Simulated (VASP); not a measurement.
# AgO (F-43m) in VASP: further runs

Runs on AgO. Level: PBE. Tasks: single point, relaxation of cell and atoms.

All numbers are computed with VASP 6.6.1; they aren't measurements. Logs are shortened: lines on timing, memory, paths and dates and some standing lists are left out, and cuts for length are marked.

## Step 1: The cell of the first run

Symmetry: F-43m, No. 216, cubic system. The conventional cell has a = 5.045 Å, b = 5.045 Å, c = 5.045 Å, α = 90.00°, β = 90.00°, γ = 90.00°. Ag (site symmetry -43m) has 4 O at 2.18 Å as nearest neighbours. Around O (site symmetry -43m) lie 4 Ag at 2.18 Å.

## Step 2: Single point, PBE (cell and atoms relaxed from 1.08 times the given volume)

File INCAR:

```
SYSTEM = AgO
PREC = Accurate ; ENCUT = 520
EDIFF = 1E-6 ; ISMEAR = -1
SIGMA = 0.02 ; LREAL = .False.
LASPH = .True. ; NELM = 100
ALGO = Normal ; ISIF = 2
LWAVE = .False. ; LCHARG = .False.
GGA = PE ; NBANDS = 16
```

File KPOINTS:

```
Automatic mesh
0
Gamma
  9 9 9
  0 0 0
```

File POSCAR:

```
AgO
1.0
    0.0000000000      2.5224077047      2.5224077047
    2.5224077047      0.0000000000      2.5224077047
    2.5224077047      2.5224077047      0.0000000000
Ag O
1 1
Direct
    0.0000000000      0.0000000000      0.0000000000
    0.2500000000      0.2500000000      0.2500000000
```

Potentials or basis: VASP PAW PBE potentials, release 64 (Ag, O).

Command:

```console
$ cat potpaw_PBE.64/Ag/POTCAR potpaw_PBE.64/O/POTCAR > POTCAR
$ mpirun -np 1 vasp_std > vasp.out
```

OUTCAR:

```text
SYSTEM = AgO
   PREC = Accurate
   ENCUT = 520
   EDIFF = 1E-6
   ISMEAR = -1
   LREAL = .False.
   LASPH = .True.
   NELM = 100
   ISIF = 2
   GGA = PE

 ion  position               nearest neighbor table
   1  0.000  0.000  0.000-   2 2.18   2 2.18   2 2.18   2 2.18
   2  0.250  0.250  0.250-   1 2.18   1 2.18   1 2.18   1 2.18

  LATTYP: Found a face centered cubic cell.
 ALAT       =     5.0448154094

  Lattice vectors:

 A1 = (   0.0000000000,   2.5224077047,   2.5224077047)
 A2 = (   2.5224077047,   0.0000000000,   2.5224077047)
 A3 = (   2.5224077047,   2.5224077047,   0.0000000000)

Analysis of symmetry for initial positions (statically):
=====================================================================
 Subroutine PRICEL returns:
 Original cell was already a primitive cell.

 Routine SETGRP: Setting up the symmetry group for a
 face centered cubic supercell.

 Subroutine GETGRP returns: Found 24 space group operations
 (whereof 24 operations were pure point group operations)
 out of a pool of 48 trial point group operations.

The static configuration has the point symmetry T_d .

Analysis of symmetry for dynamics (positions and initial velocities):
=====================================================================
 Subroutine PRICEL returns:
 Original cell was already a primitive cell.

 Routine SETGRP: Setting up the symmetry group for a
 face centered cubic supercell.

 Subroutine GETGRP returns: Found 24 space group operations
 (whereof 24 operations were pure point group operations)
 out of a pool of 48 trial point group operations.

The dynamic configuration has the point symmetry T_d .

 Subroutine INISYM returns: Found 24 space group operations
 (whereof 24 operations are pure point group operations),
 and found     1 'primitive' translations

----------------------------------------------------------------------------------------

                                     Primitive cell

  volume of cell :      32.0978

  direct lattice vectors                    reciprocal lattice vectors
     0.000000000  2.522407705  2.522407705    -0.198223308  0.198223308  0.198223308
     2.522407705  0.000000000  2.522407705     0.198223308 -0.198223308  0.198223308
     2.522407705  2.522407705  0.000000000     0.198223308  0.198223308 -0.198223308

  length of vectors
     3.567223186  3.567223186  3.567223186     0.343332841  0.343332841  0.343332841

  position of ions in fractional coordinates (direct lattice)
     0.000000000  0.000000000  0.000000000
     0.250000000  0.250000000  0.250000000

  ion indices of the primitive-cell ions
   primitive index   ion index
                 1           1
                 2           2

----------------------------------------------------------------------------------------

 KPOINTS: Automatic mesh

Automatic generation of k-mesh.
 Grid dimensions read from file:
 generate k-points for:    9    9    9

 Generating k-lattice:

  Cartesian coordinates                     Fractional coordinates (reciprocal lattice)
    -0.022024812  0.022024812  0.022024812     0.111111111  0.000000000  0.000000000
     0.022024812 -0.022024812  0.022024812     0.000000000  0.111111111  0.000000000
     0.022024812  0.022024812 -0.022024812     0.000000000  0.000000000  0.111111111

  Length of vectors
     0.038148093  0.038148093  0.038148093

  Shift w.r.t. Gamma in fractional coordinates (k-lattice)
     0.000000000  0.000000000  0.000000000

 Subroutine IBZKPT returns following result:
 ===========================================

 Found     35 irreducible k-points:

 Following reciprocal coordinates:
            Coordinates               Weight
  0.000000  0.000000  0.000000      1.000000
  0.111111  0.000000  0.000000      8.000000
  0.222222  0.000000  0.000000      8.000000
  0.333333  0.000000  0.000000      8.000000
  0.444444  0.000000  0.000000      8.000000
  0.111111  0.111111  0.000000      6.000000
[... 16 lines left out ...]
 -0.333333  0.333333  0.000000     12.000000
  0.444444  0.444444  0.000000      6.000000
 [... further k-points ...]
   k-points           NKPTS =     35   k-points in BZ     NKDIM =     35   number of bands    NBANDS=     16
   number of dos      NEDOS =    301   number of ions     NIONS =      2
   total plane-waves  NPLWV =  21952
   dimension x,y,z NGX =    28 NGY =   28 NGZ =   28
   dimension x,y,z NGXF=    56 NGYF=   56 NGZF=   56
   ions per type =               1   1
   NGX,Y,Z   is equivalent  to a cutoff of  13.05, 13.05, 13.05 a.u.
   NGXF,Y,Z  is equivalent  to a cutoff of  26.10, 26.10, 26.10 a.u.
 SYSTEM =  AgO
   PREC   = accura    normal or accurate (medium, high low for compatibility)
   ISTART =      0    job   : 0-new  1-cont  2-samecut
   ICHARG =      2    charge: 1-file 2-atom 10-const
   ISPIN  =      1    spin polarized calculation?
   LNONCOLLINEAR =      F non collinear calculations
   LSORBIT =      F    spin-orbit coupling
   LASPH  =      T    aspherical Exc in radial PAW
   ENCUT  =  520.0 eV  38.22 Ry    6.18 a.u.   6.63  6.63  6.63*2*pi/ulx,y,z
   NELM   =    100;   NELMIN=  2; NELMDL= -5     # of ELM steps
   EDIFF  = 0.1E-05   stopping-criterion for ELM
[... 8 lines left out ...]
   TEBEG  =    0.0;   TEEND  =   0.0 temperature during run
   PSTRESS=    0.0 pullay stress
   NELECT =      17.0000    total number of electrons
   NUPDOWN=      -1.0000    fix difference up-down
   EMIN   =  10.00;   EMAX   =-10.00  energy-range for DOS
   EFERMI =   0.00;   METHOD = LEGACY
   ISMEAR =    -1;   SIGMA  =   0.02  broadening in eV -4-tet -1-fermi 0-gaus
   EFERMI_NEDOS =   21; number of points for ismear=-14 and -15
   IALGO  =     38    algorithm
   IMIX   =      4    mixing-type and parameters
     AMIX     =   0.40;   BMIX     =  1.00
     AMIX_MAG =   1.60;   BMIX_MAG =  1.00
  volume/ion in A,a.u.               =      16.05       108.30
  Fermi-wavevector in a.u.,A,eV,Ry     =   1.324542  2.503022 23.870231  1.754412
  Thomas-Fermi vector in A             =   2.454069
   LORBIT       =      0    0 simple, 1 ext, 2 COOP (PROOUT), +10 PAW based schemes
   GGA     = PE    functional components
   LHFCALC =     F    Hartree Fock is set to
   AEXX    =    0.0000 exact exchange contribution
   IVDW    =     0    specifies the selected vdW correction
   LEPSILON=     F    determine dielectric tensor
   LRPA    =     F    only Hartree local field effects (RPA)
 non-spin polarized calculation
  energy-cutoff  :      520.00
  volume of cell :       32.10
 maximum number of plane-waves:       889
   NGX = 13   NGY = 13   NGZ = 13

 number of electron      16.9999995 magnetization

 Free energy of the ion-electron system (eV)
  ---------------------------------------------------
  ext. energy  EPLUGINS =         0.00000000
  ---------------------------------------------------
  free energy    TOTEN  =        -7.29447004 eV

  energy without entropy =       -7.29197567  energy(sigma->0) =       -7.29322286

 E-fermi :   3.2502     XC(G=0): -10.2304

 val. band max:        3.1822598342   @ k =  -0.3333   0.2222   0.0000
 cond. band min:       3.2521515366   @ k =  -0.2222   0.1111   0.0000
 fundamental gap:      0.0698917025
 Fermi energy:         3.2502267951

 k-point     1 :       0.0000    0.0000    0.0000
  band No.  band energies     occupation
      1     -14.2266      2.00000
      2      -1.7742      2.00000
      3      -1.7742      2.00000
      4      -1.7742      2.00000
      5       0.4057      2.00000
      6       0.4057      2.00000
[... 8 lines left out ...]
     15      22.0504      0.00000
     16      22.0504      0.00000

 k-point     2 :       0.1111    0.0000    0.0000
  band No.  band energies     occupation
      1     -14.1961      2.00000
      2      -1.7911      2.00000
      3      -1.7256      2.00000
      4      -1.7256      2.00000
      5       0.3947      2.00000
      6       0.3947      2.00000
[... 8 lines left out ...]
     15      21.6737      0.00000
     16      21.6737      0.00000

 k-point     3 :       0.2222    0.0000    0.0000
  band No.  band energies     occupation
      1     -14.1191      2.00000
      2      -1.7490      2.00000
      3      -1.6092      2.00000
      4      -1.6092      2.00000
      5       0.3931      2.00000
      6       0.3931      2.00000
[... 8 lines left out ...]
     15      21.3669      0.00000
     16      21.3669      0.00000

 k-point     4 :       0.3333    0.0000    0.0000
  band No.  band energies     occupation
      1     -14.0327      2.00000
      2      -1.5106      2.00000
      3      -1.4948      2.00000
      4      -1.4948      2.00000
      5       0.4521      2.00000
      6       0.4521      2.00000
[... 8 lines left out ...]
     15      21.7530      0.00000
     16      21.7530      0.00000

 k-point     5 :       0.4444    0.0000    0.0000
  band No.  band energies     occupation
      1     -13.9774      2.00000
      2      -1.4349      2.00000
      3      -1.4349      2.00000
      4      -1.1296      2.00000
      5       0.5397      2.00000
      6       0.5397      2.00000
[... 8 lines left out ...]
     15      22.4426      0.00000
     16      22.4426      0.00000

 k-point     6 :       0.1111    0.1111    0.0000
  band No.  band energies     occupation
      1     -14.1861      2.00000
      2      -1.8439      2.00000
      3      -1.6832      2.00000
      4      -1.6832      2.00000
      5       0.3395      2.00000
      6       0.4367      2.00000
[... 8 lines left out ...]
     15      22.9489      0.00000
     16      22.9489      0.00000

 k-point     7 :       0.2222    0.1111    0.0000
  band No.  band energies     occupation
      1     -14.1247      2.00000
      2      -1.8525      2.00000
      3      -1.5708      2.00000
      4      -1.5619      2.00000
      5       0.2908      2.00000
      6       0.4641      2.00000
[... 8 lines left out ...]
     15      22.2274      0.00000
     16      23.0655      0.00000

 k-point     8 :       0.3333    0.1111    0.0000
  band No.  band energies     occupation
      1     -14.0421      2.00000
      2      -1.7040      2.00000
      3      -1.4316      2.00000
      4      -1.4257      2.00000
      5       0.3233      2.00000
      6       0.5130      2.00000
[... 8 lines left out ...]
     15      21.6336      0.00000
     16      22.9520      0.00000

 k-point     9 :       0.4444    0.1111    0.0000
  band No.  band energies     occupation
      1     -13.9770      2.00000
      2      -1.5033      2.00000
      3      -1.3592      2.00000
      4      -1.1674      2.00000
      5       0.4634      2.00000
      6       0.5647      2.00000
[... 8 lines left out ...]
     15      21.9331      0.00000
     16      23.1079      0.00000
[... 172 lines left out ...]
 k-point    19 :      -0.2222    0.2222    0.0000
  band No.  band energies     occupation
      1     -14.0028      2.00000
      2      -1.4535      2.00000
      3      -1.4262      2.00000
      4      -1.3981      2.00000
      5       0.3076      2.00000
      6       0.5630      2.00000
[... 8 lines left out ...]
     15      20.9180      0.00000
     16      23.9009      0.00000

 k-point    20 :       0.3333    0.3333    0.0000
  band No.  band energies     occupation
      1     -13.9724      2.00000
      2      -1.9543      2.00000
      3      -1.0288      2.00000
      4      -1.0288      2.00000
      5       0.1225      2.00000
      6       0.6079      2.00000
[... 8 lines left out ...]
     15      23.1064      0.00000
     16      24.8941      0.00000

 k-point    21 :       0.4444    0.3333    0.0000
  band No.  band energies     occupation
      1     -13.9272      2.00000
      2      -1.8616      2.00000
      3      -0.8780      2.00000
      4      -0.8301      2.00000
      5       0.2521      2.00000
      6       0.6312      2.00000
[... 8 lines left out ...]
     15      22.9819      0.00000
     16      24.8054      0.00000

 k-point    22 :      -0.4444    0.3333    0.0000
  band No.  band energies     occupation
      1     -13.9035      2.00000
      2      -1.6957      2.00000
      3      -0.8843      2.00000
      4      -0.5527      2.00000
      5       0.4597      2.00000
      6       0.5679      2.00000
[... 8 lines left out ...]
     15      23.6456      0.00000
     16      24.9717      0.00000

 k-point    23 :      -0.3333    0.3333    0.0000
  band No.  band energies     occupation
      1     -13.9117      2.00000
      2      -1.5598      2.00000
      3      -1.0344      2.00000
      4      -0.4165      2.00000
      5       0.1474      2.00000
      6       0.4530      2.00000
[... 8 lines left out ...]
     15      24.0346      0.00000
     16      24.4804      0.00000

 k-point    24 :       0.4444    0.4444    0.0000
  band No.  band energies     occupation
      1     -13.9013      2.00000
      2      -1.9146      2.00000
      3      -0.6750      2.00000
      4      -0.6750      2.00000
      5       0.2432      2.00000
      6       0.6687      2.00000
[... 8 lines left out ...]
     15      22.2712      0.00000
     16      24.8327      0.00000

 [... further k-points ...]

------------------------ aborting loop because EDIFF is reached ----------------------------------------

  FORCE on cell =-STRESS in cart. coord.  units (eV):
  Direction    XX          YY          ZZ          XY          YZ          ZX
  --------------------------------------------------------------------------------------
  -------------------------------------------------------------------------------------
  Total       -0.0187939     -0.0187939     -0.0187939     -0.0000000     -0.0000000      0.0000000
  in kB       -0.9381059     -0.9381059     -0.9381059     -0.0000000     -0.0000000      0.0000000
  external PRESSURE =      -0.9381059 kB  Pullay stress =       0.0000000 kB

 VOLUME and BASIS-vectors are now :
 -----------------------------------------------------------------------------
  energy-cutoff  :      520.00
  volume of cell :       32.10
      direct lattice vectors                 reciprocal lattice vectors
     0.000000000  2.522407705  2.522407705    -0.198223308  0.198223308  0.198223308
     2.522407705  0.000000000  2.522407705     0.198223308 -0.198223308  0.198223308
     2.522407705  2.522407705  0.000000000     0.198223308  0.198223308 -0.198223308

 POSITION                                       TOTAL-FORCE (eV/Angst)
 -----------------------------------------------------------------------------------
      0.00000      0.00000      0.00000         0.000000      0.000000      0.000000
      1.26120      1.26120      1.26120        -0.000000     -0.000000     -0.000000
 -----------------------------------------------------------------------------------
    total drift:                                0.000000      0.000000      0.000000

  FREE ENERGIE OF THE ION-ELECTRON SYSTEM (eV)
  ---------------------------------------------------
  free  energy   TOTEN  =        -7.2944700411 eV

  energy  without entropy=       -7.2919756733  energy(sigma->0) =       -7.29322286
```

Wall time 8.8 s (1 thread of Intel Xeon 6975P-C (Granite Rapids), shared host); peak memory 0.16 GiB.

What came out:

| Item | Value |
| --- | --- |
| Free energy | -7.2945 eV |
| Pressure | -0.1 GPa |
| Band gap on the k mesh | none (metal or under the smearing width) |

Caveat: an odd number of electrons without spin polarisation forces a metal; a magnetic or distorted state may lie lower.

## Step 3: Relaxation of cell and atoms, PBE (cell and atoms relaxed from 1.08 times the given volume)

File INCAR:

```
ALGO = Normal ; EDIFF = 1E-6
EDIFFG = -0.005 ; ENCUT = 600
GGA = PE ; IBRION = 2
ISIF = 3 ; ISMEAR = -1
LASPH = T ; LCHARG = F
LREAL = F ; LWAVE = F
NELM = 100 ; NSW = 100
PREC = Accurate ; SIGMA = 0.02
```

File KPOINTS:

```
k-points
0
Gamma
  9 9 9
```

File POSCAR:

```
AgO
1.0
    0.0000000000      2.4705732478      2.4705732478
    2.4705732478      0.0000000000      2.4705732478
    2.4705732478      2.4705732478      0.0000000000
Ag O
1 1
Direct
    0.0000000000      0.0000000000      0.0000000000
    0.2500000000      0.2500000000      0.2500000000
```

Potentials or basis: VASP PAW PBE potentials, release 64 (Ag, O).

Command:

```console
$ cat potpaw_PBE.64/Ag/POTCAR potpaw_PBE.64/O/POTCAR > POTCAR
$ mpirun -np 1 vasp_std > vasp.out
```

Wall time 15 s (1 thread of Intel Xeon 6975P-C (Granite Rapids), shared host); peak memory 0.17 GiB.

The run converged. Its results:

```yaml
Free_energy: -7.2929 eV
Relaxed_volume: 16.02 Å³/atom
Relaxed_cell: a = 3.565 Å, b = 3.565 Å, c = 3.565 Å, α = 60.00°, β = 60.00°, γ = 60.00°
Space_group_after_relaxing_to_0.05_Å: F-43m (No. 216)
Energy_gained_by_relaxing: 17.7 meV/atom
Ionic_steps: 3
Pressure_after_relaxing: 0.0 GPa
Band_gap_on_the_k_mesh: none (metal or under the smearing width)
```

Step by step:
```
step  energy change (eV)  largest force (eV/Å)  pressure (GPa)  volume (Å³)
   1              0.0000                0.0000            6.37        30.16
   2             -0.0300                0.0000           -2.11        32.85
   3             -0.0353                0.0000            0.01        32.04
```

Final structure:
```
Ag O
1.0
     0.00000    2.52101    2.52101
     2.52101    0.00000    2.52101
     2.52101    2.52101    0.00000
Ag O
1 1
Direct
  0.00000 0.00000 0.00000
  0.25000 0.25000 0.25000
```

Levels at points of the mesh, in eV from the Fermi level:
| k point | band 7 | band 8 | band 9 | band 10 | band 11 | band 12 |
| --- | --- | --- | --- | --- | --- | --- |
| (0.00, 0.00, 0.00) | 0.50 | 0.75 | 0.75 | 0.75 | 13.53 | 13.53 |

Caveat: an odd number of electrons without spin polarisation forces a metal; a magnetic or distorted state may lie lower. PBE usually gives volumes a little too large and moduli too small.
